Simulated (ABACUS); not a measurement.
Here is an ABACUS 3.10.1 calculation.

run_abacus.py

```python
"""ABACUS run from a structure file: ASE reads it, the script writes STRU, KPT and INPUT."""
import re
import subprocess
from ase.io import read
from ase.units import Bohr

atoms = read("POSCAR")
atoms = atoms[(-atoms.numbers).argsort(kind="stable")]  # ABACUS lists atoms element by element
pseudo = {'Hg': 'Hg_ONCV_PBE-1.2.upf', 'S': 'S_ONCV_PBE-1.2.upf'}
orbital = {}
magmoms = None
kmesh = [6, 6, 6]
params = {
    'suffix': 'HgS',
    'calculation': 'scf',
    'basis_type': 'pw',
    'pseudo_dir': './',
    'symmetry': 1,
    'dft_functional': 'pz',
    'ecutwfc': 66,
    'pseudo_rcut': 7,
    'nspin': 1,
    'nbands': 23,
    'ks_solver': 'dav',
    'smearing_method': 'fd',
    'smearing_sigma': 0.00367493,
    'scf_thr': 1e-08,
    'scf_nmax': 100,
    'mixing_type': 'broyden',
    'mixing_beta': 0.7,
    'cal_force': 1,
    'cal_stress': 1,
    'out_chg': 1,
    'kpar': 4,
}

symbols = atoms.get_chemical_symbols()
elements = list(dict.fromkeys(symbols))
lines = ["ATOMIC_SPECIES"] + [f"{e} {atoms.get_masses()[symbols.index(e)]:.4f} {pseudo[e]}" for e in elements]
if orbital:
    lines += ["", "NUMERICAL_ORBITAL"] + [orbital[e] for e in elements]
lines += ["", "LATTICE_CONSTANT", f"{1 / Bohr:.10f}", "", "LATTICE_VECTORS"]
lines += [" ".join(f"{x:.10f}" for x in v) for v in atoms.cell]
lines += ["", "ATOMIC_POSITIONS", "Direct"]
for e in elements:
    lines += ["", e, "0.0", str(symbols.count(e))]
    for i, p in enumerate(atoms.get_scaled_positions(wrap=False)):
        if symbols[i] == e:
            mag = "" if magmoms is None else " mag " + " ".join(str(x) for x in (magmoms[i] if isinstance(magmoms[i], list) else [magmoms[i]]))
            lines.append(" ".join(f"{x:.10f}" for x in p) + " 1 1 1" + mag)
open("STRU", "w").write("\n".join(lines) + "\n")
open("KPT", "w").write("K_POINTS\n0\nGamma\n%d %d %d 0 0 0\n" % tuple(kmesh))
open("INPUT", "w").write("INPUT_PARAMETERS\n" + "".join(f"{k:<20s}{v}\n" for k, v in params.items()))

done = subprocess.run(['mpirun', '-np', '4', 'abacus'])
if done.returncode:
    raise SystemExit(done.returncode)
log = open("OUT.HgS/running_scf.log").read()
print("final energy (eV):", re.findall(r"FINAL_ETOT_IS (\S+)", log))
```

File POSCAR:

```
HgS
1.0
    0.0000000000      2.7907650000      2.7907650000
    2.7907650000      0.0000000000      2.7907650000
    2.7907650000      2.7907650000      0.0000000000
Hg S
1 1
Direct
    0.0000000000      0.0000000000      0.0000000000
    0.5000000000      0.5000000000      0.5000000000
```

Potentials or basis: SG15 ONCV 1.2 PBE, plane waves.

Command:

```sh
$ OMP_NUM_THREADS=1 python run_abacus.py > log
```

**Question.** Estimate the band gap on the k mesh.

**Answer.** None (metal or under the smearing width).

**Question.** Predict the pressure.

**Answer.** -6.7 GPa.

Caveat: the potentials were made for another functional, which shifts forces and pressure. Spin-orbit coupling is left out, which matters for the levels of Hg.

The LDA band structure behind this (2 atoms in its input) took 6.1 s on 4 MPI ranks of Intel Xeon Platinum 8488C (Sapphire Rapids). The host was shared with other jobs.
